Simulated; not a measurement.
Set up this calculation, as the native input.

* Task: relaxation of cell and atoms
* Functional: PBEsol
* Potentials or basis: built-in PAW
* Cutoff: 420 eV (not typed: the program's choice for these potentials)
* k mesh: 6 × 6 × 3
* Occupations: fermi-dirac, width 0.05 eV
* Spin: no spin polarisation

The system is LaSbTe.

```
La Te Sb
1.0
     4.40987    0.00000    0.00000
     0.00000    4.40987    0.00000
     0.00000    0.00000    9.73998
La Te Sb
2 2 2
Direct
  0.50000 0.00000 0.27768
  0.00000 0.50000 0.72232
  0.50000 0.00000 0.62747
  0.00000 0.50000 0.37253
  0.50000 0.50000 0.00000
  0.00000 0.00000 0.00000
```

The cell is a database's computed one.

The input as run:

input.yaml

```yaml
crystal:
  lattice:
    - [4.40986852, 0.0, 0.0]
    - [0.0, 4.40986852, 0.0]
    - [0.0, 0.0, 9.73997718]
  atoms:
    - { symbol: La, position: [0.5, 0.0, 0.27767918] }
    - { symbol: La, position: [0.0, 0.5, 0.72232082] }
    - { symbol: Te, position: [0.5, 0.0, 0.62746662] }
    - { symbol: Te, position: [0.0, 0.5, 0.37253338] }
    - { symbol: Sb, position: [0.5, 0.5, 0.0] }
    - { symbol: Sb, position: [0.0, 0.0, 0.0] }
hamiltonian:
  xc: pbesol
  pseudopotentials: { kind: paw }
kpoints:
  mp_grid: { grid: [6, 6, 3] }
scf:
  occupations: { method: fermi_dirac, width: 0.05 }
output:
  forces: true
  stress: true
  eigenvalues: true
relax:
  f_tol: 0.01
  max_steps: 40
  cell: { stress_tol: 0.05 }
```

Potentials or basis: built-in PAW.

Launch:

```sh
$ dft run input.yaml --threads 2 --pin off --max-ram 5632MiB --backend cpu --events-out ev --progress --plain --runs-dir out
```

It gave:

| Property | Result |
| --- | --- |
| Relaxed volume | 30.00 Å³/atom |
| Relaxed cell | a = 4.359 Å, b = 4.359 Å, c = 9.474 Å, α = 90.00°, β = 90.00°, γ = 90.00° |
| Space group after relaxing (to 0.05 Å) | P4/nmm (No. 129) |
| Energy gained by relaxing | 14.5 meV/atom |
| Ionic steps | 6 |
| Pressure after relaxing | 0.0 GPa |
| Band gap on the k mesh | none (metal or under the smearing width) |

Caveat: the plane-wave basis is chosen anew once the cell has moved, so the energies of steps on either side of that aren't comparable; the PAW data sets come from PBE, with cores solved anew for the run's functional, which leaves a small shift of forces and pressure.

Wall time 54 s on 2 threads of Arm Neoverse V2, with other jobs on the host, peak memory 0.57 GiB.
